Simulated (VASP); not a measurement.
Li4HN:

```
N Li H
1.0
    -2.43825    2.43825    4.93845
     2.43825   -2.43825    4.93845
     2.43825    2.43825   -4.93845
N Li H
2 8 2
Cartesian
  0.0000 0.0000 0.0000
  0.0000 2.4383 2.4692
  1.0026 3.3843 0.9195
  0.9460 3.8739 -1.5497
  1.4356 -0.9460 5.8580
  1.4922 -1.4356 3.3888
  1.4356 1.4922 6.4881
  1.4922 1.0026 -0.9195
  1.0026 0.9460 1.5497
  0.9460 1.4356 4.0189
  0.0000 0.0000 4.9384
  2.4383 0.0000 2.4692
```

| Property | Result |
| --- | --- |
| Program | VASP 6.6.1 |
| Task | single point |
| Functional | PBE |
| Potentials or basis | VASP PAW PBE potentials, release 64 (N, Li_sv, H) |
| Cutoff | 520 eV |
| k mesh | 8 × 8 × 8 |
| Occupations | fermi-dirac, width 0.05 eV |
| Spin | no spin polarisation |

On this cell: largest force 0.076 eV/Å; band gap on the k mesh 2.07 eV, indirect (least direct gap 2.44 eV).

The same run follows on a disturbed copy (atoms moved at random, drawn with an rms of 0.05 Å):

```
CELL_PARAMETERS angstrom
-2.43825 2.43825 4.93845
2.43825 -2.43825 4.93845
2.43825 2.43825 -4.93845
ATOMIC_POSITIONS crystal
N 0.99901 0.99345 0.00182
N 0.75466 0.24508 0.50321
Li 0.79972 0.30445 0.91927
Li 0.63560 0.03498 0.97920
Li 0.39614 0.88126 0.10009
Li 0.04228 0.64944 0.00429
Li 0.95836 0.94645 0.60346
Li 0.11493 0.20449 0.51049
Li 0.34057 0.35288 0.38706
Li 0.69979 0.59466 0.49062
H 0.50162 0.50358 0.00141
H 0.25354 0.74713 0.49416
```

Problem. What changes?

Solution. The energy moves by +4.6 meV/atom; largest force 0.362 eV/Å; band gap on the k mesh 2.08 eV, indirect (least direct gap 2.45 eV).

Forces on the atoms (eV/Å):
```
N    0.001 -0.135  0.269
N    0.030 -0.210 -0.084
Li   0.031 -0.304  0.076
Li   0.104  0.076 -0.250
Li  -0.049  0.156  0.129
Li  -0.012  0.289 -0.217
Li  -0.167 -0.050  0.153
Li   0.109  0.062 -0.101
Li   0.096  0.291  0.155
Li  -0.090 -0.235  0.059
H   -0.056  0.095 -0.085
H    0.003 -0.035 -0.104
```

A k mesh can miss the band edges.

Run times: of two timed runs behind this (PBE single point; inputs of 12 atoms), the shorter needed 4.7 min of wall time and the longer 17 min, on one MPI rank of Intel Xeon 6975P-C (Granite Rapids) or Intel Xeon Platinum 8488C (Sapphire Rapids). Launch command: `mpirun -np 1 vasp_std > vasp.out`. The hosts were shared, so the times are rough.
